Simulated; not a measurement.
# YbB6 (Pm-3m): relaxation of the atoms with PBE

Aim: the relaxation of the atoms of YbB6 with PBE.

All numbers are computed with an electronic-structure code; they aren't measurements. Logs are shortened: lines on timing, memory, paths and dates and some standing lists are left out, and cuts for length are marked.

## 1. Starting point

The structure is cubic, space group Pm-3m (No. 221). Conventional cell: a = 4.144 Å, b = 4.144 Å, c = 4.144 Å, α = 90.00°, β = 90.00°, γ = 90.00°. Yb (site symmetry m-3m) is surrounded by 24 B at 3.05 Å. B (site symmetry 4mm) is surrounded by 5 B at 1.72 Å.

## 2. Relaxation of the atoms, PBE, collinear spin, ferromagnetic start

Contents of input.yaml:

```yaml
crystal:
  lattice:
    - [4.1444, 0.0, 0.0]
    - [0.0, 4.1444, 0.0]
    - [0.0, 0.0, 4.1444]
  atoms:
    - { symbol: Yb, position: [0.0, 0.0, 0.0], spin: 1.0 }
    - { symbol: B, position: [0.5, 0.5, 0.793] }
    - { symbol: B, position: [0.5, 0.5, 0.207] }
    - { symbol: B, position: [0.5, 0.793, 0.5] }
    - { symbol: B, position: [0.793, 0.5, 0.5] }
    - { symbol: B, position: [0.5, 0.207, 0.5] }
    - { symbol: B, position: [0.207, 0.5, 0.5] }
hamiltonian:
  xc: pbe
  pseudopotentials: { kind: paw }
magnetization:
  spin_polarized: true
kpoints:
  mp_grid: { grid: [5, 5, 5] }
scf:
  occupations: { method: fermi_dirac, width: 0.05 }
output:
  forces: true
  stress: true
  eigenvalues: true
  write_density: true
  write_potential: true
  elf: true
  volumetric_format: npy
relax:
  f_tol: 0.01
  max_steps: 40
```

Potentials or basis: built-in PAW.

Command:

```sh
$ dft run input.yaml --threads 4 --pin off --max-ram 11264MiB --backend cpu --events-out ev --progress --plain --runs-dir out
```

What it wrote:

```text
Warning: where an SCF of this run starts from atoms to list the orders of its open shells, Yb (site 0, from 0) starts with 0.44 μB on its 4f shell and 0.44 μB on its 5d shell, in the place of the 1.00 μB that the deck gives it: its open shells can hold no more by Hund's first rule. To start from spheres of the given moment, type scf.initial_density.shell_occupations: []
Warning: output.stress: scf.convergence.dr2_threshold = 1e-7 eV (the SCF's general default) is looser than the 7e-10 eV advised for a printed stress (1e-10 eV for each atom of the cell: 7). What an SCF threshold leaves in a stress goes as its square root, and in the free energy as the threshold itself, and one threshold admits the most on a small cell: of the crystals measured, under no hybrid functional and no lock of the moments, on runs that ended without the residual-converged pass, on stresses that held no estimate of that error, the worst erred by over 100 MPa in a component at 1e-7 eV an atom and by under 5 at 1e-10. Every solve of this run answers to scf.convergence.dr2_threshold, and the tensor of one is reported: a single SCF on the reported geometry and on this run's grids (its basis.xc_grid and basis.ecutrho_ratio typed), with scf.convergence.dr2_threshold at 7e-10 eV or tighter, prints it and tightens no other solve. Else set scf.convergence.dr2_threshold to 7e-10 eV or tighter. The threshold is an SCF's pass mark: one that does not reach it within its budget of iterations ends unconverged, or closes short of it on a stop that the run arms, and scf.convergence.dr2_threshold's page says what that costs each kind of run
Warning: RAYON_NUM_THREADS=4 ignored (pool sized by the plan → 4); use --threads N
Engine: dft, aarch64-unknown-linux-gnu
Pseudopotentials: kind: paw
Pseudopotential: Yb, paw, valence charge 24, recommended cutoff 420 eV (normal), Yb.paw
Pseudopotential: B, paw, valence charge 3, recommended cutoff 420 eV (normal), B.paw
Functional definition: PBE
  parameter kappa = 0.804
  parameter beta = 0.06672455060314922
  exchange = pbe_x(kappa = kappa, mu = beta*pi^2/3)
  correlation = pbe_c(beta = beta)
Crystal: 7 atoms, lattice volume = 71.184 Å³
Basis set: ecut = 420 eV, 1357 PW (Γ), exchange–correlation on 60×60×60 points (8 copies of the dense FFT grid, shifted against one another)
Bands: 29, of which v1, the nominal top of the filled ones, is band 21 counted from 1 (20 counted from 0)
Symmetry: 48 space group operations
Space group: Pm-3m (ITA 221), of the structure as read, at distance tolerance 4.1e-5 Å
Magnetic group: BNS 221.92 (UNI 1594), of the structure as read, at distance tolerance 4.1e-5 Å
k-points: 10 of 125
Non-local potential: Yb, projectors of the file, l = 0: 3, l = 1: 2, l = 2: 2, l = 3: 3
Non-local potential: B, projectors of the file, l = 0: 2, l = 1: 2, l = 2: 1
PAW form: soft (Blöchl's): semilocal exchange-correlation on the pseudo side does not see the compensation charge
PAW one-centre angular grid: Yb, 590 points (default); XC on 64 Gauss nodes
PAW one-centre angular grid: B, 110 points (default); XC on 64 Gauss nodes
Initial density: superposition of atomic densities (chi_scale 0.1, normalization cell)
Starting moments: Σ|m| = 1 μB on 1 of 7 sites
Initial wavefunctions: pseudopotential atomic-orbital guess
Functional: x = pbe(κ = 0.804, μ = 0.2195149727645171), c = pbe(β = 0.06672455060314922)
SCF iter   1: F=—  HF=-14739.654473 eV  |F-HF|=—  |Δ(HF+E_count)|=         —  Δρ=5.61e-2 (↑5.61e-2 ↓4.78e-2)  dr2=1.86e1  dr2_m=7.39e-2  M=0.297 μB ∫|m|=0.320 μB  β_m=0.30  ethr=3.10e-3  ⟨swp⟩=6.7  Hψ=2850  notcnv=0  defer=1
Mixer restart at iter 1: flushing history
preconditioner: auto → Kerker (q_TF=auto, 2.499 Å⁻¹)  [metal: Δε(μ)=0.162 eV  Ē_g=11.728 eV  σ=0.050 eV  W_gap=0.48  n_scr=18 (ndim 8)  ℏωp=27.8 eV  f_vac=0.000  D(μ)=5.08/eV (n_scr^D=56)]
spin=Collinear: Kerker preconditioning applied to the charge; magnetization (m = ρ↑ − ρ↓) channel mixes plain (no charge-response kernel on spin).
SCF iter   2: F=—  HF=-14737.257460 eV  |F-HF|=—  |Δ(HF+E_count)|=    2.40e0  Δρ=4.10e-2 (↑4.10e-2 ↓3.67e-2)  dr2=1.14e1  dr2_m=5.38e-2  M=0.261 μB ∫|m|=0.281 μB  β_m=0.65  ethr=3.10e-3  ⟨swp⟩=3.4  Hψ=1259  notcnv=0  defer=38
SCF iter   3: F=—  HF=-14735.754614 eV  |F-HF|=—  |Δ(HF+E_count)|=    1.50e0  Δρ=4.25e-2 (↑4.25e-2 ↓3.23e-2)  dr2=4.58e0  dr2_m=1.84e-2  M=0.117 μB ∫|m|=0.157 μB  β_m=0.47  ethr=3.10e-3  ⟨swp⟩=4.7  Hψ=1684  notcnv=0  defer=36
SCF iter   4: F=—  HF=-14732.940782 eV  |F-HF|=—  |Δ(HF+E_count)|=    2.81e0  Δρ=1.16e-2 (↑8.32e-3 ↓1.16e-2)  dr2=1.83e-1  dr2_m=4.68e-3  M=0.096 μB ∫|m|=0.136 μB  β_m=0.74  ethr=3.10e-3  ⟨swp⟩=3.9  Hψ=1607  notcnv=0  defer=42
SCF iter   5: F=—  HF=-14733.130065 eV  |F-HF|=—  |Δ(HF+E_count)|=   1.89e-1  Δρ=7.62e-3 (↑2.95e-3 ↓7.62e-3)  dr2=7.31e-2  dr2_m=6.99e-3  M=0.059 μB ∫|m|=0.083 μB  β_m=0.87  ethr=4.36e-4  ⟨swp⟩=3.2  Hψ=1293  notcnv=0  defer=42
SCF iter   6: F=—  HF=-14733.250801 eV  |F-HF|=—  |Δ(HF+E_count)|=   1.21e-1  Δρ=3.93e-3 (↑3.44e-3 ↓3.93e-3)  dr2=7.28e-2  dr2_m=5.53e-5  M=0.016 μB ∫|m|=0.022 μB  β_m=0.93  ethr=1.74e-4  ⟨swp⟩=2.0  Hψ=1279  notcnv=0  defer=42
SCF iter   7: F=—  HF=-14733.244653 eV  |F-HF|=—  |Δ(HF+E_count)|=   6.15e-3  Δρ=2.71e-3 (↑9.03e-4 ↓2.71e-3)  dr2=1.12e-2  dr2_m=5.85e-4  M=0.014 μB ∫|m|=0.017 μB  β_m=0.97  ethr=1.73e-4  ⟨swp⟩=3.4  Hψ=1019  notcnv=0  defer=42
SCF iter   8: F=—  HF=-14733.244836 eV  |F-HF|=—  |Δ(HF+E_count)|=   1.83e-4  Δρ=3.26e-4 (↑3.26e-4 ↓2.41e-4)  dr2=1.81e-4  dr2_m=1.59e-6  M=0.004 μB ∫|m|=0.004 μB  β_m=0.98  ethr=2.66e-5  ⟨swp⟩=2.6  Hψ=1313  notcnv=0  defer=42
SCF iter   9: F=—  HF=-14733.245011 eV  |F-HF|=—  |Δ(HF+E_count)|=   1.75e-4  Δρ=2.40e-4 (↑2.40e-4 ↓4.42e-5)  dr2=3.78e-5  dr2_m=1.01e-5  M=0.002 μB ∫|m|=0.002 μB  β_m=0.95  ethr=4.31e-7  ⟨swp⟩=2.8  Hψ=1017  notcnv=0  defer=42
SCF iter  10: F=—  HF=-14733.245037 eV  |F-HF|=—  |Δ(HF+E_count)|=   2.55e-5  Δρ=1.01e-4 (↑1.01e-4 ↓2.21e-5)  dr2=1.06e-5  dr2_m=1.10e-6  M=0.001 μB ∫|m|=0.001 μB  β_m=0.98  ethr=8.99e-8  ⟨swp⟩=2.1  Hψ=986  notcnv=0  defer=42
[... 42 lines left out ...]
SCF iter   4: F=—  HF=-14733.369851 eV  |F-HF|=—  |Δ(HF+E_count)|=   4.49e-7  Δρ=1.99e-5 (↑1.97e-5 ↓1.99e-5)  dr2=6.92e-7  dr2_m=2.80e-11  M=0.000 μB ∫|m|=0.000 μB  β_m=0.63  ethr=1.62e-8  ⟨swp⟩=2.1  Hψ=828  notcnv=0
SCF iter   5: F=-14733.369851 eV  HF=-14733.369851 eV  |F-HF|=3.41e-9  |Δ(HF+E_count)|=   1.59e-7  Δρ=5.02e-6 (↑5.02e-6 ↓5.00e-6)  dr2=5.99e-8  dr2_m=9.26e-12  M=0.000 μB ∫|m|=0.000 μB  ethr=2.38e-10  ⟨swp⟩=8.9  Hψ=4291  notcnv=0
the starting moments were not kept: the SCF closed with an absolute magnetisation of 4.7e-6 μB, where they sum to 1 μB in size (1 site). That is at most 0.1 of that sum. Measured as dr2_m measures the in/out step, that magnetisation stands 3.7e-11 eV from none, at or under the dr2_threshold of 1.0e-7 eV: it is no larger than a step whose dr2_m would equal this threshold.
SCF 4 converged in 5 iterations: F = -14733.369851 eV  dr2 = 5.99e-8
relax step   4: F+E_penalty+E_count = -14733.36985075 eV  Δ(F+E_penalty+E_count) = -1.876e-5 eV  max|allowed force component| = 8.297e-3 eV/Å  Δτ_max = 0.0000 Å  (5 SCF iters, accepted)
SCF converged after 5 iterations
Magnetization: 0.0000 μB (21.0000 up, 21.0000 down)
Absolute magnetization: 0.0000 μB (∫|ρ↑−ρ↓|, with the PAW one-centre terms)
Spin contamination: 0.0000 ħ² per cell (⟨S²⟩ above its minimum at these occupations)
Per-site moments (μB) at R_I (Å): [(3.852542085748433e-6, 1.2566282421738184), (2.4849744383983827e-8, 0.6864642581121333), (2.484974437951293e-8, 0.6864642581121333), (2.4849744432195407e-8, 0.6864642581121333), (2.4849744412311494e-8, 0.6864642581121333), (2.4849744432195423e-8, 0.6864642581121333), (2.484974441231148e-8, 0.6864642581121333)]
Free energy (F): -14733.369851 eV
Harris-Foulkes:  -14733.369851 eV  (|F-HF|=3.41e-9)
Internal energy: -14733.352160 eV  (E = F + TS)
E sigma→0 (E₀):  -14733.361005 eV
Entropy (-TS):   -0.017691 eV (-2.527 meV/atom)
Fermi energy:    11.232783 eV
--- Per-component energies (eV) ---
  E_band       = 96.535204
  E_kinetic    = 653.195193
  E_local      = -6526.379264  (includes V_loc(G=0)·N_el)
  E_nonlocal   = 619.574840
  E_hartree    = 2841.864207
  E_xc         = -358.735113
  E_vxc        = -435.529325  (∫ρ·V_xc dr)
  E_paw        = -7825.448940  (= ΣΔE_a)
  E_vpaw       = 101.937460  (= ΣTr[D̂ρ^β])
  E_aug_tail   = -0.000014  (compensation charges beyond the density's cutoff)
  E_ewald      = -4137.423069
  E_smearing   = -0.017691  (= −TS)
  E_closure    = -0.000000  (closes the sum)
  Σ components = -14733.369851   (vs F -14733.369851, Δ=0.00e0)
--- Forces (eV/Å), atoms counted from 1 ---
  atom   1  Yb    -0.00000000     0.00000000     0.00000000
  atom   2  B     -0.00000000     0.00000000    -0.00829713
  atom   3  B     -0.00000000    -0.00000000     0.00829713
  atom   4  B      0.00000000    -0.00829713     0.00000000
  atom   5  B     -0.00829713    -0.00000000     0.00000000
  atom   6  B     -0.00000000     0.00829713     0.00000000
  atom   7  B      0.00829713     0.00000000     0.00000000
  max |Σ_I F_I| component: 1.73e-18 eV/Å
--- Stress (GPa, compression-positive) ---
       -2.297901       0.000000       0.000000
       -0.000000      -2.297901       0.000000
       -0.000000       0.000000      -2.297901
  P = ⅓ Tr σ = -2.2979 GPa (-22.979 kbar)
--- Band table (eV; the first three rows and the last of 20) ---
  k-point 0 ↑: bands = ["-40.3620", "-12.7200", "-12.7200", "-12.7200", "-3.8371", "3.6036", "4.0449", "4.0449", "4.0449", "5.1750", "5.1750", "10.2512", "10.2512", "10.2512", "10.7846", "10.7846", "10.7846", "10.9063", "10.9467", "10.9467", "10.9467", "13.4983", "13.4983", "13.4983", "14.3038", "14.3038", "15.7832", "16.6679", "16.6679"]
  k-point 1 ↑: bands = ["-40.3616", "-12.7468", "-12.7170", "-12.7170", "-3.6952", "2.2870", "4.1491", "4.1491", "4.2744", "5.3049", "6.7107", "9.3067", "9.3067", "10.2905", "10.7443", "10.8883", "10.8883", "10.9273", "10.9803", "10.9803", "11.0106", "11.8687", "14.2315", "14.2315", "14.5585", "15.1503", "16.1455", "16.3017", "16.3017"]
  k-point 2 ↑: bands = ["-40.3610", "-12.7896", "-12.7121", "-12.7121", "-3.4301", "1.1744", "4.3461", "4.3461", "4.4940", "5.5494", "8.3439", "8.3439", "8.4763", "10.3384", "10.3663", "10.8841", "10.9194", "10.9194", "10.9984", "10.9984", "11.0108", "11.2377", "14.0522", "14.0700", "14.0700", "15.3580", "16.1357", "17.9625", "17.9625"]
  k-point 9 ↓: bands = ["-40.3590", "-12.7671", "-12.7658", "-12.7658", "-2.9760", "2.1267", "2.1366", "2.1366", "6.3159", "6.5194", "6.5194", "9.0039", "9.2033", "9.2033", "10.8987", "10.9016", "10.9016", "10.9044", "10.9230", "10.9230", "10.9299", "14.6012", "16.1016", "16.1016", "16.3072", "16.5683", "16.5683", "16.9175", "18.1097"]
--- Relaxed structure (4 steps of the walk, 4 accepted, 0 SCFs on fresh bases) ---
  F+E_penalty+E_count = -14733.36985075 eV   max|allowed force component| = 8.297e-3 eV/Å
  atoms:
    - { symbol: Yb, position: [-2.9897891060859373e-19, -2.391831284868829e-19, 2.3918312848687946e-19] }
    - { symbol: B, position: [0.5, 0.5, 0.7992283832108948] }
    - { symbol: B, position: [0.5, 0.5, 0.2007716167891052] }
    - { symbol: B, position: [0.5, 0.7992283832108948, 0.5] }
    - { symbol: B, position: [0.7992283832108948, 0.5, 0.5] }
    - { symbol: B, position: [0.5, 0.2007716167891052, 0.5] }
    - { symbol: B, position: [0.2007716167891052, 0.5, 0.5] }
```

It took 4.5 s on 4 threads of Arm Neoverse V2, shared host; peak memory 0.36 GiB.

Results:

- Free energy: -14733.3699 eV
- Energy gained by relaxing: 17.8 meV/atom
- Ionic steps: 4
- Pressure after relaxing: -2.3 GPa
- Largest force after relaxing: 0.008 eV/Å
- Net moment: 0.00 μB per cell
- Absolute moment: 0.00 μB per cell

Forces on the atoms (eV/Å):
```
Yb   0.000  0.000  0.000
B    0.000  0.000 -0.008
B    0.000  0.000  0.008
B    0.000 -0.008  0.000
B   -0.008  0.000  0.000
B    0.000  0.008  0.000
B    0.008  0.000  0.000
```

Step by step:
```tsv
step	energy change (eV)	largest force (eV/Å)
1	0.0000	1.6206
2	-0.0868	0.8956
3	-0.1248	0.0071
4	-0.1248	0.0083
```

Final structure:
```xyz
7
Lattice="4.1444 0.0000 0.0000 0.0000 4.1444 0.0000 0.0000 0.0000 4.1444" Properties=species:S:1:pos:R:3 pbc="T T T"
Yb    0.0000    0.0000    0.0000
B     2.0722    2.0722    3.3123
B     2.0722    2.0722    0.8321
B     2.0722    3.3123    2.0722
B     3.3123    2.0722    2.0722
B     2.0722    0.8321    2.0722
B     0.8321    2.0722    2.0722
```

Caveat: spin-orbit coupling is left out, which moves the levels of the heavy elements; without U or exact exchange the f levels are misplaced, which can shift volumes; the starting moments weren't kept; the thresholds are loose for stress.
